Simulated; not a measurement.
## Sensitivity of the gradients in CdIn2O4 to the input

Cell: a Materials Project structure (computed, not necessarily an observed phase), taken as it stands.

Space group Fd-3m:1 (No. 227); a = 9.2220 Å.

```csv
site,Wyckoff,site symmetry,x,y,z
Cd,8a,-43m,0.7500,0.7500,0.2500
In,16d,.-3m,0.1250,0.3750,0.8750
O,32e,.3m,0.3617,0.3617,0.8617
```

One atom of each set is listed; the run and its k-mesh use a cell of 14 atoms with edges of 6.52, 6.52, 6.52 Å.

Reference run. Method: Kohn–Sham DFT, PBE, plane waves and PAW, scalar-relativistic, 420 eV cutoff, Γ-centred 5×5×5 k-points, Fermi–Dirac smearing 0.02 eV.

Problem. The input is changed as follows: `kpoints.mp_grid.grid`: [5, 5, 5] → [1, 1, 1]; `scf.max_iter`: not typed → 60. What happens to V_zz (10²¹ V/m²) and η?

Solution. 

| site | V_zz reference | η reference | V_zz changed | η changed |
| --- | --- | --- | --- | --- |
| In | -5.13 | 0.00 | -7.53 | 0.00 |
| O | 1.71 | 0.00 | 0.93 | 0.00 |

The largest change of V_zz is on In, from -5.13 to -7.53. In per cent, |V_zz| changes by +47 on In, -46 on O (all sites that start above 0.5). Sites without a gradient aren't listed. SCF iterations: 6 and 8. The changed input holds the Γ point alone as its k-mesh, so its numbers aren't properties of the crystal.

On the reference run: Without spin–orbit coupling (the program notes it for Cd and In) the gradients can shift by some per cent, and by up to a factor of two, as the program warns.

Of two timed runs behind this (inputs of 14 atoms), the shorter took 3.3 s of wall time and the longer 9 s, on one thread of Intel Xeon 6975P-C (Granite Rapids). Launch command: `dft run input.yaml --threads 1 --pin off --max-ram 2560MiB --backend cpu --events-out ev --progress --plain --runs-dir out`. The hosts were shared with other jobs. The program was a development build.
